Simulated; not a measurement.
# Band structure of NbIr

```xyz
2
Lattice="2.8480 0.0000 0.0000 0.0000 2.8480 0.0000 0.0000 0.0000 3.8630" Properties=species:S:1:pos:R:3 pbc="T T T"
Nb    1.4240    1.4240    1.9315
Ir    0.0000    0.0000    0.0000
```

Atoms are numbered in the order listed.

The cell comes from COD entry 2310164, which wasn't checked; take it as a given geometry.

No spin–orbit coupling, which matters for the heavy atoms here.

Level of theory: DFT, PBE, all-electron LAPW, scalar-relativistic.

Sampling and basis: a Γ-centred 14×14×11 k mesh, Fermi–Dirac smearing of 0.08 eV, basis error target 0.25 meV/atom, no spin polarisation.

Points in fractions of the reciprocal vectors of this cell: Γ (0, 0, 0), X (0, 0.5, 0), M (0.5, 0.5, 0), Z (0, 0, 0.5), R (0, 0.5, 0.5), A (0.5, 0.5, 0.5). The path joins them by straight lines in the order Γ–X–M–Γ–Z–R–A–Z–X; legs that retrace an earlier one aren't tabulated. Energies are in eV from the Fermi level.

Question: List the levels at Γ between -20 and 10 eV.

Answer: -8.49, -5.92, -5.50, -2.26 (×2), -0.97, -0.28, 1.50, 3.82, 4.44, 4.49 (×2).

Question: List the levels at Z between -20 and 10 eV.

Answer: -6.41, -4.67, -4.56, -2.52, -1.99, -1.33 (×2), -0.05, 0.94, 1.78 (×2), 3.97.

Question: List the levels at X between -20 and 10 eV.

Answer: -4.93, -3.48, -3.46, -3.25, -1.85, -1.79, -1.58, -1.02, 1.16, 2.67, 2.79, 7.03.

Question: What is the band gap?

Answer: none: bands cross the Fermi level, a metal.

The run behind this (2 atoms in its input) took 2.4 min (wall time) on one thread of Intel Xeon Platinum 8488C (Sapphire Rapids), with a peak memory of 1.1 GiB. The command was `dft run input.yaml --threads 1 --pin off --max-ram 2048MiB --backend cpu --events-out ev --progress --plain --runs-dir out`. The host was shared with other jobs. The program was a development build.
